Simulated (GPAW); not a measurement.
Crystal: Mg.

```
CELL_PARAMETERS angstrom
3.20930 0.00000 0.00000
-1.60465 2.77934 0.00000
0.00000 0.00000 5.21030
ATOMIC_POSITIONS crystal
Mg 0.66667 0.33333 0.75000
Mg 0.33333 0.66667 0.25000
```

- Program: GPAW 26.7.0
- Task: relaxation of cell and atoms
- Functional: PBEsol
- Dispersion: D3(BJ)
- Potentials or basis: PAW data sets generated in the run's folder for this functional
- Cutoff: 800 eV
- Basis: pw
- k mesh: 7 × 7 × 4
- Occupations: fermi-dirac, width 0.05 eV
- Spin: no spin polarisation

At the start: pressure -2.8 GPa; volume 23.24 Å³/atom.

Q: How do energy, volume and symmetry change on relaxing?

A: Over 8 steps the energy falls by 22.0 meV/atom and the volume is 21.52 Å³/atom (-7.4 %); space group P6_3/mmc (No. 194, to 0.05 Å).

The path:
| step | energy change (eV) | largest force (eV/Å) | pressure (GPa) | volume (Å³) |
| --- | --- | --- | --- | --- |
| 1 | 0.0000 | 0.0001 | -2.81 | 46.47 |
| 2 | -0.0083 | 0.0000 | -2.55 | 46.07 |
| 3 | -0.0412 | 0.0001 | 0.58 | 42.38 |
| 4 | -0.0420 | 0.0000 | 0.14 | 42.81 |
| 5 | -0.0421 | 0.0000 | 0.11 | 42.84 |
| 6 | -0.0437 | 0.0001 | -0.11 | 43.13 |
| 7 | -0.0440 | 0.0001 | -0.05 | 43.09 |
| 8 | -0.0439 | 0.0000 | -0.01 | 43.03 |

Final structure:
```cif
data_structure
_symmetry_space_group_name_H-M 'P 1'
_symmetry_Int_Tables_number 1
_cell_length_a 3.0791
_cell_length_b 3.0791
_cell_length_c 5.2411
_cell_angle_alpha 90.000
_cell_angle_beta 90.000
_cell_angle_gamma 120.000
_cell_volume 43.03
loop_
_atom_site_label
_atom_site_type_symbol
_atom_site_fract_x
_atom_site_fract_y
_atom_site_fract_z
_atom_site_occupancy
Mg1 Mg 0.66667 0.33333 0.75000 1
Mg2 Mg 0.33333 0.66667 0.25000 1
```

Caveat: the real-space grid changes only in steps as the cell moves; pairwise dispersion overbinds metals, which lowers pressure and volume.

Run time: a run of the PBEsol+D3(BJ) cell relaxation behind this (2 atoms in its input) took 2 min of wall time on one thread of Arm Neoverse V1. The host was shared with other jobs, which can slow a run.
